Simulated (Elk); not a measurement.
**MnNi₃ (Pm-3m): Kerr rotation and ellipticity**

```xyz
4
Lattice="3.5930 0.0000 0.0000 0.0000 3.5930 0.0000 0.0000 0.0000 3.5930" Properties=species:S:1:pos:R:3 pbc="T T T"
Mn    0.0000    0.0000    0.0000
Ni    0.0000    1.7965    1.7965
Ni    1.7965    0.0000    1.7965
Ni    1.7965    1.7965    0.0000
```

Geometry: a structure as deposited in COD; nothing is relaxed.

Settings: PBE, 7×7×7 k mesh, Fermi–Dirac smearing of 0.03 eV. Elk is version 11.2.3 with local patches, all-electron APW+lo. Site moments are integrated in spheres about the atoms. Seed fields start moments on Mn1↑, Ni2↑, Ni3↑, Ni4↑.

Spin–orbit coupling is on, with moments along z. The ground state is converged again, to looser thresholds, on a 11×11×11 mesh, where the moments are read and the optical conductivity of independent particles is summed with a Lorentzian width of 0.2 eV and a Drude term of the same width. θ + iε = −σxy/(σxx √(1 + 4πiσxx/ω)) for light along z, polarised along x, and the spin magnetisation along +z, which has the majority spins' angular momentum along −z.

| ħω (eV) | rotation θ (°) | ellipticity ε (°) | Re σxx (10¹⁵ s⁻¹) | ω Im σxy (10³⁰ s⁻²) |
| --- | --- | --- | --- | --- |
| 0.30 | +0.006 | +0.082 | 6.98 | +0.016 |
| 0.60 | -0.202 | +0.153 | 5.15 | +0.154 |
| 0.90 | -0.222 | -0.027 | 4.92 | +0.187 |
| 1.20 | -0.241 | -0.128 | 5.08 | +0.262 |
| 1.50 | +0.016 | -0.255 | 6.47 | +0.267 |
| 1.80 | +0.167 | -0.030 | 7.51 | -0.270 |
| 2.10 | +0.095 | +0.178 | 7.37 | -0.338 |
| 2.39 | -0.088 | +0.186 | 6.35 | +0.190 |
| 2.69 | -0.085 | +0.138 | 5.37 | +0.206 |
| 2.99 | -0.169 | +0.217 | 4.66 | +0.371 |
| 3.29 | -0.309 | +0.128 | 4.38 | +0.574 |
| 3.59 | -0.294 | -0.003 | 3.93 | +0.470 |
| 3.89 | -0.228 | -0.005 | 3.42 | +0.309 |
| 4.19 | -0.281 | +0.025 | 3.30 | +0.350 |
| 4.49 | -0.333 | -0.071 | 3.54 | +0.432 |
| 4.79 | -0.296 | -0.133 | 4.15 | +0.508 |
| 5.09 | -0.280 | -0.178 | 4.15 | +0.502 |
| 5.39 | -0.236 | -0.255 | 3.27 | +0.259 |
| 5.69 | -0.140 | -0.272 | 3.16 | +0.116 |
| 5.99 | -0.121 | -0.267 | 2.85 | +0.084 |
| 6.29 | -0.036 | -0.262 | 2.89 | +0.002 |
| 6.59 | +0.011 | -0.267 | 2.80 | -0.046 |
| 6.88 | +0.105 | -0.169 | 3.02 | -0.132 |

Q: What spin and orbital moments go with this spectrum?

A: Site moments (μB): Mn1 3.23, Ni2 0.56, Ni3 0.56, Ni4 0.56. Cell moment 4.88 μB. Orbital moments in the spheres (μB, signed like the spin moments): Mn1 +0.009, Ni2 +0.027, Ni3 +0.027, Ni4 +0.024.

Elk makes no search for lower states. An unnamed-code run of the same cell ends with similar spin moments, but no second code checked the orbital moments or the optical spectrum, which moves with the basis, the empty states and the mesh. None of this fixes the real material's magnetic order: only patterns that fit the cell were computed, without spin fluctuations and on one mesh and smearing, with a functional that can overstate moments.

Run time: the Elk run behind this (4 atoms in its input) took 15 min of wall time on 2 threads of Arm Neoverse V2. Launch command: `OMP_NUM_THREADS=2 elk`. The host was shared with other jobs, which can slow a run.
